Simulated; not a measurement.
# KScO2 under strains and displacements

Method: DFT PBEsol, scalar-relativistic, plane waves, PAW.

Cutoff 420 eV; k points 9×9×9 on the computed 4-atom cell (Γ-centred); Gaussian smearing, width 0.02 eV; no spin polarisation.

Reference cell:

```
CELL_PARAMETERS angstrom
1.61061 0.92989 6.10781
-1.61061 0.92989 6.10781
0.00000 -1.85978 6.10781
ATOMIC_POSITIONS crystal
K 0.00000 0.00000 0.00000
Sc 0.50000 0.50000 0.50000
O 0.77383 0.77383 0.77383
O 0.22617 0.22617 0.22617
```

Each variant moves atoms of this cell by the vectors given, if any (Å), and then applies a symmetric strain (tensor components, Cartesian axes). The reference cell isn't relaxed at this level. Energies are per atom at zero smearing, counted from the lowest variant. Pressure is positive in compression.

1. strain (xx yy zz yz xz xy, %) -2.17 -2.17 -5.17 0.00 0.00 0.00; moves: O3 (0.000, 0.000, -0.085); O4 (0.000, 0.000, 0.085)
2. strain (xx yy zz yz xz xy, %) -3.44 -3.44 -0.44 0.00 0.00 0.00; moves: O3 (0.000, 0.000, -0.141); O4 (0.000, 0.000, 0.141)
3. strain (xx yy zz yz xz xy, %) -3.12 -3.12 2.88 0.00 0.00 0.00; moves: O3 (0.000, 0.000, 0.354); O4 (0.000, 0.000, -0.354)
4. no strain; moves: Sc2 (0.000, 0.045, 0.000)
5. strain (xx yy zz yz xz xy, %) 5.09 5.09 2.09 0.00 0.00 0.00; moves: O3 (0.000, 0.000, 0.354); O4 (0.000, 0.000, -0.354)
6. strain (xx yy zz yz xz xy, %) 4.89 4.89 -1.11 0.00 0.00 0.00; moves: O3 (0.000, 0.000, 0.042); O4 (0.000, 0.000, -0.042)

```json
{"variant": "1", "ΔE (meV/atom)": "37.3", "P (GPa)": "7.41", "largest force (eV/Å)": "0.90", "gap on mesh (eV)": "3.57", "space group": "R-3m"}
{"variant": "2", "ΔE (meV/atom)": "79.5", "P (GPa)": "2.19", "largest force (eV/Å)": "2.08", "gap on mesh (eV)": "3.20", "space group": "R-3m"}
{"variant": "3", "ΔE (meV/atom)": "610.3", "P (GPa)": "29.65", "largest force (eV/Å)": "6.68", "gap on mesh (eV)": "1.64", "space group": "R-3m"}
{"variant": "4", "ΔE (meV/atom)": "0.0", "P (GPa)": "-2.48", "largest force (eV/Å)": "0.17", "gap on mesh (eV)": "3.66", "space group": "Cm"}
{"variant": "5", "ΔE (meV/atom)": "369.2", "P (GPa)": "1.44", "largest force (eV/Å)": "3.80", "gap on mesh (eV)": "1.90", "space group": "R-3m"}
{"variant": "6", "ΔE (meV/atom)": "65.1", "P (GPa)": "-9.62", "largest force (eV/Å)": "0.05", "gap on mesh (eV)": "3.61", "space group": "R-3m"}
```

An odd mesh misses points on the zone edge, so a gap read on it can be too wide.

Run times: 6 timed runs behind this (PBEsol single point; inputs of 4 atoms) needed 12 to 63 s of wall time each (median 15 s), on one thread (processor not recorded). Launch command: `dft run input.yaml --threads 1 --pin off --max-ram 1331MiB --backend cpu --events-out ev --progress --plain --runs-dir out`. The program was a development build.
